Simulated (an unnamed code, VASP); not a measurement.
This is a calculation of TiSi for the unnamed code.

The input input.yaml:

```yaml
crystal:
  lattice:
    - [3.798949, 0.0, 0.0]
    - [0.0, 1.806697, 2.139481]
    - [0.0, -1.806697, 2.139481]
  atoms:
    - { symbol: Ti, position: [0.001842, 0.045291, 0.059441] }
    - { symbol: Si, position: [0.502962, 0.555854, 0.565625] }
hamiltonian:
  xc: pbesol
  pseudopotentials: { kind: paw }
kpoints:
  mp_grid: { grid: [7, 10, 10] }
scf:
  occupations: { method: fermi_dirac, width: 0.05 }
output:
  forces: true
  stress: true
  eigenvalues: true
```

Potentials or basis: unnamed-code PAW.

Launch:

```bash
$ dft run input.yaml --threads 1 --pin off --max-ram 3584MiB --backend cpu --events-out ev --progress --plain --runs-dir out
```

Task: Translate it to VASP 6.6.1. Potentials there: VASP PAW PBE potentials, release 64 (Ti_sv, Si).

Result: As run (the cutoff follows the program's own potentials):

Contents of INCAR:

```
PREC = Accurate
ENCUT = 520
EDIFF = 1E-7
ISMEAR = -1
SIGMA = 0.05
LREAL = False
LASPH = True
NELM = 60
ALGO = Normal
ISIF = 2
LWAVE = False
LCHARG = False
GGA = PS
NBANDS = 15
```

File KPOINTS:

```
Automatic mesh
0
Gamma
  7 10 10
```

The input POSCAR:

```
TiSi
1.0
    3.7989490000      0.0000000000      0.0000000000
    0.0000000000      1.8066970000      2.1394810000
    0.0000000000     -1.8066970000      2.1394810000
Ti Si
1 1
Direct
    0.0018420000      0.0452910000      0.0594410000
    0.5029620000      0.5558540000      0.5656250000
```

Potentials or basis: VASP PAW PBE potentials, release 64 (Ti_sv, Si).

The run is started by

```bash
$ cat potpaw_PBE.64/Ti_sv/POTCAR potpaw_PBE.64/Si/POTCAR > POTCAR
$ mpirun -np 1 vasp_std > vasp.out
```

Both were run:

|  | VASP | unnamed code | unnamed code less VASP |
| --- | --- | --- | --- |
| gap on the k mesh at the Fermi level (eV) | none | none | - |
| pressure (GPa) | -4.4 | -4.5 | -0.06 |
| largest component of the traceless stress (GPa) | 1.02 | 0.95 | -0.068 |
| rms of the force components (eV/Å) | 0.039 | 0.039 | -0.0002 |

Atom by atom the forces differ by 0.000 eV/Å (rms over components). A gap of «none» marks a metal or a gap that the smearing closes.

Caveats: the PAW data sets were made with another functional, which shifts forces and pressure a little (VASP); the PAW data sets come from PBE, with cores solved anew for the run's functional, which leaves a small shift of forces and pressure (unnamed code).

How long it took:

- unnamed code: 11 s of wall time on 1 thread of an Intel Xeon at 2.3 GHz, started by `dft run input.yaml --threads 1 --pin off --max-ram 3584MiB --backend cpu --events-out ev --progress --plain --runs-dir out`.

Each run was timed once on a host shared with other jobs, which can slow it. A run may also have computed things that aren't shown. The unnamed code was a development build.
